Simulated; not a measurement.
## LaAl₂Ge₂

Computed with an electronic-structure code (plane waves, PAW, 500 eV cutoff): r²SCAN, scalar-relativistic, no spin polarisation, 8×8×4 k-mesh, Gaussian smearing of 0.05 eV. The datasets are the program's generated set soft_2.

```
La Al Ge
1.0
     4.27690    0.00000    0.00000
    -2.13845    3.70390    0.00000
     0.00000    0.00000    7.08588
La Al Ge
1 2 2
Direct
  0.00000 0.00000 0.00000
  0.33333 0.66667 0.63516
  0.66667 0.33333 0.36484
  0.33333 0.66667 0.27274
  0.66667 0.33333 0.72726
```

The chain of runs began from a cell as deposited in COD, expanded in volume.

The cell has space group P-3m1 (read at 0.01 Å). In it the stress is 0.01, 0.01, 0.03, 0.00, 0.00, 0.00 GPa and the largest force component 0.003 eV/Å. Each change below starts from this cell, without further relaxation. Stress is in GPa, positive in compression, in the order xx, yy, zz, yz, xz, xy; energies are counted from the cell above and are free energies with the smearing's entropy, which match forces and stress in a metal.

**Question.** What happens when atom 1 (La) is moved by 0.05 Å along z?

**Answer.** The energy changes by 8.4 meV per cell, and the force on it along the shift is -0.336 eV/Å (−F/u = 6.71 eV/Å²). Stress: 0.05, 0.05, 0.07, 0.00, 0.00, 0.00.
| atom | Fx (eV/Å) | Fy | Fz |
| --- | --- | --- | --- |
| La1 | 0.000 | 0.000 | -0.336 |
| Al2 | 0.000 | 0.000 | 0.059 |
| Al3 | 0.000 | 0.000 | 0.065 |
| Ge4 | 0.000 | 0.000 | 0.114 |
| Ge5 | 0.000 | 0.000 | 0.098 |
In a harmonic crystal the energy would rise by −½F·u = ½ × 6.71 × 0.05² eV = 8.4 meV, which matches.

**Question.** What stress follows from an engineering strain of 2 % in yz, atoms carried along?

**Answer.** 0.49, -0.40, 0.07, -1.17, 0.00, 0.00 GPa; the energy changes by 8.2 meV per cell.
```
atom  Fx (eV/Å)      Fy      Fz
 La1      0.000   0.000   0.000
 Al2      0.000   0.059  -0.001
 Al3      0.000  -0.059   0.001
 Ge4      0.000   0.013   0.005
 Ge5      0.000  -0.013  -0.005
```
The change of the stress over the strain gives a clamped-atom stiffness of about 58 GPa for this component.
In a harmonic crystal the energy would rise by V(½Cε² − σ₀ε), with σ₀ the stress of the unstrained cell, = 8.2 meV, which matches.

**Question.** All atoms and the cell are disturbed at random:
```xyz
5
Lattice="4.2968 -0.0355 0.0489 -2.1791 3.7615 0.0217 0.0810 0.0882 7.1381" Properties=species:S:1:pos:R:3 pbc="T T T"
La   -0.0260    0.0454   -0.0584
Al   -0.0914    2.5820    4.5692
Al    2.1592    1.2143    2.5673
Ge    0.1114    2.4624    2.0571
Ge    2.2443    1.3245    5.2821
```
Give the energy change, the stress and the forces.

**Answer.** 272.5 meV per cell; stress 1.04, -1.52, -1.34, -1.69, -1.84, 1.05 GPa.
```tsv
atom	Fx (eV/Å)	Fy	Fz
La1	0.268	-0.235	0.480
Al2	1.085	0.330	-0.019
Al3	0.582	-0.164	0.481
Ge4	-0.811	0.341	-0.514
Ge5	-1.123	-0.272	-0.429
```

For elements this heavy, spin–orbit coupling would shift levels and gaps; it isn't included here. The cell is a metal with an odd number of electrons, and spin polarisation wasn't tried.

Cost: 4 timed runs behind this (r2SCAN single point; inputs of 5 atoms) took 10 to 35 s of wall time each, on 4 threads of Arm Neoverse V1. Launch command: `dft run input.yaml --threads 4 --pin off --max-ram 8192MiB --backend cpu --events-out ev --progress --plain --runs-dir out`. The hosts were shared, and the program was a development build.
